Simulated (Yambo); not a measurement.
AlP in Yambo: convergence with bands in self energy

The system is AlP.

```
CELL_PARAMETERS angstrom
0.00000 2.72550 2.72550
2.72550 0.00000 2.72550
2.72550 2.72550 0.00000
ATOMIC_POSITIONS crystal
P 0.75000 0.75000 0.75000
Al 0.00000 0.00000 0.00000
```

| Item | Value |
| --- | --- |
| Program | Yambo 5.3.0 |
| Task | G0W0 quasiparticle levels |
| Functional | LDA |
| Potentials or basis | PseudoDojo 0.4.1 SR LDA standard |
| Cutoff | 653 eV |
| Density cutoff | 2612 eV |
| k mesh | 6 × 6 × 6 |
| Occupations | fixed |
| Spin | no spin polarisation |
| k mesh of the self-consistent run | 8 × 8 × 8 |
| Form of the LDA | PW92 |
| Random integration of the Coulomb term | yes |
| Direction of the field or of q to 0 | x + y + z |
| Broadening | 0.1 eV |
| States corrected | Γ and the k points of the band edges |
| Frequency dependence of W | plasmon pole |
| Terminator of the band sum in the self-energy | none |
| Quasiparticle equation | linearised (Newton) |
| Imaginary frequency of the plasmon-pole fit | 27.2114 eV |
| Bands in the response | 154 |
| Bands in the self-energy | 24 |
| Cutoff of the response matrix | 8 Ry |
| Cutoff of exchange and Vxc | 48 Ry |
| Bands corrected (first, last) | [4, 5] |

These are the settings of the first run; the series varies bands in self energy, with any setting tied to it.

Question: The values tried are 24, 44, 84, 154, loosest first. From which on does the quasiparticle gap at the points computed stay within 0.05 eV of the tightest run that finished?

Answer: From 84 on.

| bands in self energy | quasiparticle gap at the points computed (eV) |
| --- | --- |
| 24 | 2.255 |
| 44 | 2.329 |
| 84 | 2.396 |
| 154 | 2.422 |

The tightest run that finished is the yardstick and may itself not be fully converged.

Caveat, for the tightest run too: this version prints the column dSc/dw multiplied by 27.2.

Cost: 4 timed runs behind this (inputs of 2 atoms) took 33 s to 2.9 min of wall time each, on one thread of AMD EPYC 7R43 (Zen 3). The hosts were shared with other jobs. The ground-state runs before Yambo's aren't counted.
